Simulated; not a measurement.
Input and command of a calculation (plane waves; scalar-relativistic PAW potentials unless the input names others):

```yaml
crystal:
  lattice:
    - [3.9451061218, 0.0, 0.0]
    - [0.0, 3.9451061218, 0.0]
    - [0.0, 0.0, 3.5563696777]
  atoms:
    - { symbol: Sr, position: [0.5, 0.5, 0.5] }
basis:
  ecutwfc: 420
kpoints:
  mp_grid: { grid: [10, 10, 12] }
hamiltonian:
  xc: pbe
scf:
  occupations: { method: gaussian, width: 0.1 }
  conv_thr: 0.3
  max_iter: 80
output:
  forces: true
  eigenvalues: true
  stress: true
```

```bash
dft run input.yaml --threads 1 --pin off --max-ram 1331MiB --backend cpu --events-out ev --progress --plain --runs-dir out
```

Task: What is wrong with this input?

Result: The program refuses it, because of a keyword of another program (scf.conv_thr: not typed → 0.3). Without that key it is accepted.

Abridged log:
```
Error: YAML parse error: error: line 16 column 3: unknown field `conv_thr`, expected one of max_iter, algorithm, n_extra_bands, self_checks, convergence, lower_state_search, omitted_lower_state_checks, lower_solution_reach, mixing, occupations, eigensolver, initial_density, exx
  --> <input>:16:3
   |
14 | scf:
15 |   occupations: { method: gaussian, width: 0.1 }
16 |   conv_thr: 0.3
   |   ^ unknown field `conv_thr`, expected one of max_iter, algorithm, n_extra_bands, self_checks, convergence, lower_state_search, omitted_lower_state_checks, lower_solution_reach, mixing, occupations, eigensolver, initial_density, exx
17 |   max_iter: 80
18 | output:
   |
```